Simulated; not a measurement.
## Notes on CoAs3

```
Co As
1.0
    -4.11597    4.11597    4.11597
     4.11597   -4.11597    4.11597
     4.11597    4.11597   -4.11597
Co As
4 12
Cartesian
  2.0580 2.0580 2.0580
  2.0580 2.0580 -2.0580
  -2.0580 2.0580 2.0580
  2.0580 -2.0580 2.0580
  0.0000 2.8812 1.2348
  0.0000 5.3508 1.2348
  4.1160 1.2348 2.8812
  4.1160 -1.2348 2.8812
  1.2348 0.0000 2.8812
  1.2348 0.0000 5.3508
  2.8812 4.1160 1.2348
  2.8812 4.1160 -1.2348
  2.8812 1.2348 0.0000
  5.3508 1.2348 0.0000
  1.2348 2.8812 4.1160
  -1.2348 2.8812 4.1160
```

Single point with r2SCAN, no spin polarisation. Cutoff 500 eV, PAW datasets, 5×5×5 Γ-centred k mesh, gaussian filling (width 0.0136 eV).

Problem. Metal or insulator?

Solution. It is a metal on this mesh, though the bands barely overlap, with about 2.7 states/eV a cell as the mean within 0.25 eV of the Fermi level, mostly Co d (55 %), As p (28 %) and As s (13 %).

Problem. What is the formation energy?

Solution. -0.27 eV an atom against the elements' usual phases (free molecules for gases, crystals otherwise, with no correction for O₂ or N₂), so it is bound against them; other compounds may still compete. Relaxing would lower it.

Problem. Describe some of the short contacts.

Solution. Co–As at 2.36 Å: least valence density 0.51 e/Å³ and ELF 0.33 there. As–As at 2.47 Å: least valence density 0.57 e/Å³ and ELF 0.80 there. These are pseudo-fields; inside the PAW spheres they differ from the all-electron ones.

Problem. What does the stress say?

Solution. The pressure is -0.3 GPa (compression positive), so with the atoms held at these fractions the cell is close to zero pressure; the forces are large, so a full relaxation may end otherwise.

Origin: a database entry at a rescaled volume. Caveats: no spin polarisation, so a magnetic state may lie lower.

The run behind this (16 atoms in its input) took 3.3 min on one thread (processor not recorded). The program was a development build.
